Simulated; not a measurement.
## CsCl: a vibration from a frozen displacement

Computed with DFT r2SCAN, scalar-relativistic, plane waves, PAW. Settings: plane waves to 500 eV, k-mesh 4×4×4 (Γ-centred), Gaussian smearing 0.05 eV. Spin–orbit coupling is left out, which matters for the heavy elements here. No spin polarisation. Energies are free energies at this smearing, counted from the undisturbed cell; pressure is positive in compression.

Zero of the scan (relaxed at this level; this rock-salt form isn't the usual structure):

```yaml
crystal:
  lattice:
    - [7.01388, 0.00000, 0.00000]
    - [0.00000, -7.01388, 0.00000]
    - [0.00000, 0.00000, -7.01388]
  atoms:
    - { symbol: Cs, position: [0.00000, 0.00000, 0.00000] }
    - { symbol: Cs, position: [0.50000, 0.50000, 0.00000] }
    - { symbol: Cs, position: [0.50000, 0.00000, 0.50000] }
    - { symbol: Cs, position: [0.00000, 0.50000, 0.50000] }
    - { symbol: Cl, position: [0.50000, 0.00000, 0.00000] }
    - { symbol: Cl, position: [0.00000, 0.50000, 0.00000] }
    - { symbol: Cl, position: [0.00000, 0.00000, 0.50000] }
    - { symbol: Cl, position: [0.50000, 0.50000, 0.50000] }
```

Atom 1 (Cs) is moved by x along the Cartesian unit vector (0.000, 0.000, 1.000); the cell and all other atoms stay fixed. The cell's volume is 345.04 Å³; the moved atoms weigh 132.905 u together and the others 540.516 u. Some rows repeat others by symmetry and weren't run.

```csv
x (Å),ΔE (meV/cell),total force on the moved atoms along the move (eV/Å),pressure (GPa)
-0.4500,173.48,0.9273,0.2180
-0.3750,113.11,0.6912,0.1311
-0.3000,68.64,0.5016,0.0646
-0.2250,37.00,0.3471,0.0156
-0.1500,15.94,0.2179,-0.0179
-0.0750,3.91,0.1049,-0.0374
0.0000,0.00,0.0000,-0.0438
0.0750,3.91,-0.1049,-0.0374
0.1500,15.94,-0.2179,-0.0179
0.2250,37.00,-0.3471,0.0156
0.3000,68.64,-0.5016,0.0646
0.3750,113.11,-0.6912,0.1311
0.4500,173.48,-0.9273,0.2180
```

Q: What frequency belongs to this motion?

A: The force constant is k = −dF/dx = 1.399 eV/Å², from the parabola through x = -0.0750, 0 and 0.0750. In every cell the moved atoms swing against the rest, so the mass is μ = m₁m₂/(m₁ + m₂) = 106.675 u, and ν̃ = 521.5 cm⁻¹ × √(|k|/μ) = 60 cm⁻¹. The pattern needn't be a normal mode: ν̃² is then a weighted mean of the squared nonzero frequencies at the zone centre of this cell, taken without macroscopic field, so it lies between the lowest and the highest of them.

Q: How far does the harmonic law reach?

A: At x = -0.450 Å, kx²/2 = 141.62 meV against the computed 173.48 meV (+22.5 %): the well stiffens in this direction at large amplitude.

Q: The pressure changes with x². What does that say about the frequency under compression?

A: With E = k(V)x²/2, k ∝ V^(−2γ) and x scaling with the cell as V^(1/3), P − P0 = −∂E/∂V = (2γ − 2/3) ΔE/V. At x = 0.1500 Å, V(P − P0) = 345.04 × 0.02591 / 160.2 eV = 55.81 meV and ΔE = 15.94 meV, so γ = 1/3 + V(P − P0)/(2ΔE) = 2.08. This is the Grüneisen parameter of the motion under uniform scaling of the cell: shrinking the cell evenly by 1 % in volume raises the frequency by about 2.08 %.

Time and hardware: 7 of the runs behind this (r2SCAN single point; inputs of 8 atoms) needed 26 to 50 s of wall time each (median 49 s), on one thread (processor not recorded). The program was a development build.
